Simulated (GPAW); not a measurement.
# PbS (Galena) (Fm-3m) in GPAW: further runs, part 2 of 2

GPAW 26.7.0.

**6. Band structure, C09-vdW, spin-orbit coupling, no magnetisation**

run.py reads:

```python
import numpy as np
import spglib
from ase import Atoms
from ase.dft.bandgap import bandgap
from ase.io import read, write
from gpaw import GPAW, PW
from gpaw.spinorbit import soc_eigenstates

atoms = read('PbS.cif')
cell, positions, numbers = spglib.find_primitive(
    (atoms.cell[:], atoms.get_scaled_positions(), atoms.numbers), symprec=1e-4)
atoms = Atoms(numbers, cell=cell, scaled_positions=positions, pbc=True)

calc = GPAW(mode=PW(600),
            xc={'name': 'C09-vdW', 'backend': 'libvdwxc'},
            kpts={'size': (6, 6, 6), 'gamma': True},
            occupations={'name': 'fermi-dirac', 'width': 0.05},
            nbands=19,
            convergence={'density': 1e-05, 'energy': 1e-05},
            maxiter=150,
            txt='gpaw.txt')
atoms.calc = calc
energy = atoms.get_potential_energy()
forces = atoms.get_forces()
calc.write('gs.gpw')
write('result.traj', atoms)
print(f'Energy: {energy:.6f} eV')
print('Forces (eV/A):')
print(forces.round(4))
print('Fermi level:', round(calc.get_fermi_level(), 4), 'eV')
print(f'Gap: {bandgap(calc)[0]:.4f} eV, direct: {bandgap(calc, direct=True)[0]:.4f} eV')

path = atoms.cell.bandpath('GXWKGLUWLK,UX', npoints=80, eps=1e-4)
bs_calc = calc.fixed_density(kpts=path, symmetry='off', nbands=31,
                             convergence={'bands': 'CBM+6.0', 'eigenstates': 1e-6}, txt='bands.txt')
bs = bs_calc.band_structure()
bs.write('bs.json')
print(f'Gap on the path: {bandgap(bs_calc)[0]:.4f} eV')

soc = soc_eigenstates(bs_calc, theta=0, phi=0)
np.savetxt('soc_bands.dat', soc.eigenvalues(), fmt='%.4f')
mesh = soc_eigenstates('gs.gpw', theta=0, phi=0)
np.savetxt('soc_mesh.dat', mesh.eigenvalues(), fmt='%.4f')
print('Fermi level with spin-orbit coupling:', round(mesh.fermi_level, 4), 'eV')
```

PbS.cif reads:

```cif
data_PbS
_cell_length_a 5.93150000
_cell_length_b 5.93150000
_cell_length_c 5.93150000
_cell_angle_alpha 90.00000000
_cell_angle_beta 90.00000000
_cell_angle_gamma 90.00000000
_space_group_name_H-M_alt 'Fm-3m'
_space_group_name_Hall '-F 4 2 3'
_space_group_IT_number 225
loop_
_space_group_symop_operation_xyz
'x,y,z'
'-x,-y,-z'
'-y,x,z'
'y,-x,-z'
'-x,-y,z'
'x,y,-z'
'y,-x,z'
'-y,x,-z'
'x,-y,-z'
'-x,y,z'
'-y,-x,-z'
'y,x,z'
'-x,y,-z'
'x,-y,z'
'y,x,-z'
'-y,-x,z'
'z,x,y'
'-z,-x,-y'
'z,-y,x'
'-z,y,-x'
'z,-x,-y'
'-z,x,y'
'z,y,-x'
'-z,-y,x'
'-z,x,-y'
'z,-x,y'
'-z,-y,-x'
'z,y,x'
'-z,-x,y'
'z,x,-y'
'-z,y,x'
'z,-y,-x'
'y,z,x'
'-y,-z,-x'
'x,z,-y'
'-x,-z,y'
'-y,z,-x'
'y,-z,x'
'-x,z,y'
'x,-z,-y'
'-y,-z,x'
'y,z,-x'
'-x,-z,-y'
'x,z,y'
'y,-z,-x'
'-y,z,x'
'x,-z,y'
'-x,z,-y'
'x,y+1/2,z+1/2'
'-x,-y+1/2,-z+1/2'
'-y,x+1/2,z+1/2'
'y,-x+1/2,-z+1/2'
[... 63 lines left out ...]
'-z+1/2,y,-x+1/2'
'z+1/2,-x,-y+1/2'
'-z+1/2,x,y+1/2'
'z+1/2,y,-x+1/2'
'-z+1/2,-y,x+1/2'
'-z+1/2,x,-y+1/2'
'z+1/2,-x,y+1/2'
'-z+1/2,-y,-x+1/2'
'z+1/2,y,x+1/2'
'-z+1/2,-x,y+1/2'
'z+1/2,x,-y+1/2'
'-z+1/2,y,x+1/2'
'z+1/2,-y,-x+1/2'
'y+1/2,z,x+1/2'
'-y+1/2,-z,-x+1/2'
'x+1/2,z,-y+1/2'
'-x+1/2,-z,y+1/2'
'-y+1/2,z,-x+1/2'
'y+1/2,-z,x+1/2'
'-x+1/2,z,y+1/2'
'x+1/2,-z,-y+1/2'
'-y+1/2,-z,x+1/2'
'y+1/2,z,-x+1/2'
'-x+1/2,-z,-y+1/2'
'x+1/2,z,y+1/2'
'y+1/2,-z,-x+1/2'
'-y+1/2,z,x+1/2'
'x+1/2,-z,y+1/2'
'-x+1/2,z,-y+1/2'
'x+1/2,y+1/2,z'
'-x+1/2,-y+1/2,-z'
'-y+1/2,x+1/2,z'
'y+1/2,-x+1/2,-z'
'-x+1/2,-y+1/2,z'
'x+1/2,y+1/2,-z'
'y+1/2,-x+1/2,z'
'-y+1/2,x+1/2,-z'
'x+1/2,-y+1/2,-z'
'-x+1/2,y+1/2,z'
'-y+1/2,-x+1/2,-z'
'y+1/2,x+1/2,z'
'-x+1/2,y+1/2,-z'
'x+1/2,-y+1/2,z'
'y+1/2,x+1/2,-z'
'-y+1/2,-x+1/2,z'
'z+1/2,x+1/2,y'
'-z+1/2,-x+1/2,-y'
'z+1/2,-y+1/2,x'
'-z+1/2,y+1/2,-x'
'z+1/2,-x+1/2,-y'
'-z+1/2,x+1/2,y'
'z+1/2,y+1/2,-x'
'-z+1/2,-y+1/2,x'
'-z+1/2,x+1/2,-y'
'z+1/2,-x+1/2,y'
'-z+1/2,-y+1/2,-x'
'z+1/2,y+1/2,x'
'-z+1/2,-x+1/2,y'
'z+1/2,x+1/2,-y'
'-z+1/2,y+1/2,x'
'z+1/2,-y+1/2,-x'
'y+1/2,z+1/2,x'
'-y+1/2,-z+1/2,-x'
'x+1/2,z+1/2,-y'
'-x+1/2,-z+1/2,y'
'-y+1/2,z+1/2,-x'
'y+1/2,-z+1/2,x'
'-x+1/2,z+1/2,y'
'x+1/2,-z+1/2,-y'
'-y+1/2,-z+1/2,x'
'y+1/2,z+1/2,-x'
'-x+1/2,-z+1/2,-y'
'x+1/2,z+1/2,y'
'y+1/2,-z+1/2,-x'
'-y+1/2,z+1/2,x'
'x+1/2,-z+1/2,y'
'-x+1/2,z+1/2,-y'
loop_
_atom_site_label
_atom_site_type_symbol
_atom_site_symmetry_multiplicity
_atom_site_Wyckoff_symbol
_atom_site_fract_x
_atom_site_fract_y
_atom_site_fract_z
_atom_site_occupancy
Pb1 Pb 4 a 0.0000000000 0.0000000000 0.0000000000 1
S1 S 4 b 0.5000000000 0.0000000000 0.0000000000 1
```

Potentials or basis: GPAW PAW data sets (gpaw-data 1.2.1), pw.

Launch:

```sh
> OMP_NUM_THREADS=1 python run.py
```

Hardware: 1 thread of Arm Neoverse V1, shared host.

The run converged. Its results:

| Quantity | Value |
| --- | --- |
| Free energy | 123.9895 eV |
| Band gap on the k mesh | 0.33 eV, direct |
| Band gap along the path | 0.41 eV, direct |

Levels at the corners of the path, in eV from the valence-band top:
```csv
point,band 16,band 17,band 18,band 19,band 20,band 21,band 22,band 23,band 24,band 25
Γ,-2.16,-1.70,-1.70,-1.70,-1.70,3.45,3.45,6.56,6.56,6.56
X,-4.98,-3.32,-3.32,-2.92,-2.92,4.11,4.11,4.57,4.57,6.33
W,-4.38,-3.94,-3.94,-0.65,-0.65,2.16,2.17,4.85,4.85,5.16
K,-4.55,-2.67,-2.67,-2.10,-2.10,3.14,3.14,4.48,4.48,5.53
Γ,-2.16,-1.70,-1.70,-1.70,-1.70,3.45,3.45,6.56,6.56,6.56
L,-1.44,-1.42,-1.42,0.00,0.00,0.41,0.41,1.90,1.90,3.00
U,-4.55,-2.67,-2.67,-2.10,-2.10,3.14,3.14,4.48,4.48,5.53
W,-4.38,-3.94,-3.94,-0.65,-0.65,2.16,2.17,4.85,4.85,5.16
L,-1.44,-1.42,-1.42,0.00,0.00,0.41,0.41,1.90,1.90,3.00
K,-4.55,-2.67,-2.67,-2.10,-2.10,3.14,3.14,4.48,4.48,5.53
U,-4.55,-2.67,-2.67,-2.10,-2.10,3.14,3.14,4.48,4.48,5.53
X,-4.98,-3.32,-3.32,-2.92,-2.92,4.11,4.11,4.57,4.57,6.33
```

Caveat: spin-orbit coupling was added after a scalar SCF, so levels and gaps hold it while energy, forces, pressure and moments don't; this program's spin-orbit splittings come out too wide for heavy elements; the PAW data sets were made with another functional, which shifts forces and pressure a little.

**7. Summary**

```tsv
task	level	potentials or basis	spin	eigensolver	band path	band points	spin axis theta (degrees)	spin axis phi (degrees)	gap on the mesh (eV)
equation of state	r2SCAN	GPAW PAW data sets (gpaw-data 1.2.1), pw	off	-	-	-	-	-	-
band structure	TPSS	GPAW PAW data sets (gpaw-data 1.2.1), pw	SOC, no magnetisation	davidson	GXWKGLUWLK,UX	100	90	0	0.22
band structure	optB88-vdW	GPAW PAW data sets (gpaw-data 1.2.1), pw	SOC, no magnetisation	-	GXWKGLUWLK,UX	80	0	0	0.26
equation of state	PBEint	PAW data sets generated in the run's folder for this functional, pw	off	-	-	-	-	-	-
band structure	C09-vdW	GPAW PAW data sets (gpaw-data 1.2.1), pw	SOC, no magnetisation	-	GXWKGLUWLK,UX	80	0	0	0.33
```

Alike in all rows: cell as given; k mesh 6 × 6 × 6; cutoff (eV) 600; smearing fermi-dirac 0.05 eV.

Caveats: the PAW data sets were made with another functional, which shifts forces and pressure a little (some runs); spin-orbit coupling was added after a scalar SCF, so levels and gaps hold it while energy, forces, pressure and moments don't (some runs); this program's spin-orbit splittings come out too wide for heavy elements (some runs).

Total energies depend on the potentials used, so only differences within one code and one set of settings carry meaning.
